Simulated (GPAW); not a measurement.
The system is BAs.

```xyz
2
Lattice="0.0000 2.3885 2.3885 2.3885 0.0000 2.3885 2.3885 2.3885 0.0000" Properties=species:S:1:pos:R:3 pbc="T T T"
As    3.5827    3.5827    3.5827
B     0.0000    0.0000    0.0000
```

- Program: GPAW 26.7.0
- Task: relaxation of cell and atoms
- Functional: revPBE
- Potentials or basis: the program's PAW data sets (release 1.2.1) made for this functional
- Cutoff: 800 eV
- Basis: pw
- k mesh: 10 × 10 × 10
- Occupations: fermi-dirac, width 0.05 eV
- Spin: no spin polarisation

At the start: pressure 5.3 GPa; volume 13.63 Å³/atom.

Problem. Where does the relaxation end?

Solution. Over 3 steps the energy falls by 8.9 meV/atom and the volume is 14.14 Å³/atom (+3.8 %); space group F-43m (No. 216, to 0.05 Å).

The path:
| step | energy change (eV) | largest force (eV/Å) | pressure (GPa) | volume (Å³) |
| --- | --- | --- | --- | --- |
| 1 | 0.0000 | 0.0000 | 5.29 | 27.25 |
| 2 | -0.0077 | 0.0000 | 3.88 | 27.52 |
| 3 | -0.0177 | 0.0000 | 0.15 | 28.29 |

Final structure:
```
CELL_PARAMETERS angstrom
0.00000 2.41830 2.41830
2.41830 0.00000 2.41830
2.41830 2.41830 0.00000
ATOMIC_POSITIONS crystal
As 0.75000 0.75000 0.75000
B 0.00000 0.00000 0.00000
```

Caveat: the real-space grid changes only in steps as the cell moves.

The revPBE cell relaxation behind this (2 atoms in its input) took 22 s of wall time on one thread of Intel Xeon 6975P-C (Granite Rapids). The host was shared with other jobs.
